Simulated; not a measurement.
The system is BaZnAsF.

```
CELL_PARAMETERS angstrom
4.29923 0.00000 0.00000
0.00000 4.29923 0.00000
0.00000 0.00000 9.62169
ATOMIC_POSITIONS crystal
Ba 0.50000 0.00000 0.16451
Ba 0.00000 0.50000 0.83549
As 0.50000 0.00000 0.65661
As 0.00000 0.50000 0.34339
Zn 0.00000 0.00000 0.50000
Zn 0.50000 0.50000 0.50000
F 0.00000 0.00000 0.00000
F 0.50000 0.50000 0.00000
```

The cell is a database's computed one.

Base run:

* Program: an electronic-structure code
* Functional: PBEsol
* Potentials or basis: built-in PAW
* Cutoff: 420 eV (not typed: the program's choice for these potentials)
* k mesh: 6 × 6 × 3
* Occupations: fermi-dirac, width 0.05 eV
* Spin: spin-orbit coupling, no magnetisation

Its results: band gap on the k mesh 0.09 eV, direct; pressure -4.0 GPa; largest force 0.287 eV/Å.

Q: The run is repeated on the same cell with these changes: spin from spin-orbit coupling, no magnetisation to no spin polarisation; potential files from those of the base run to others of the same set. What comes out?

A: Band gap on the k mesh 0.19 eV, direct; pressure -3.9 GPa; largest force 0.289 eV/Å.

Spin-orbit coupling splits the band edges, which narrows the gap.

Caveats: the PAW data sets come from PBE, with cores solved anew for the run's functional, which leaves a small shift of forces and pressure; spin-orbit coupling is left out, which moves the levels of the heavy elements (some runs).

Wall times with 8 atoms in the input: PBEsol band structure, 22 s; PBEsol band structure with spin-orbit coupling, 3 min. They ran on 4 threads of Arm Neoverse V1. Launch command: `dft run input.yaml --threads 4 --pin off --max-ram 11264MiB --backend cpu --events-out ev --progress --plain --runs-dir out`. The times give a sense of scale, and aren't a controlled comparison. The hosts were shared with other jobs. The program was a development build.
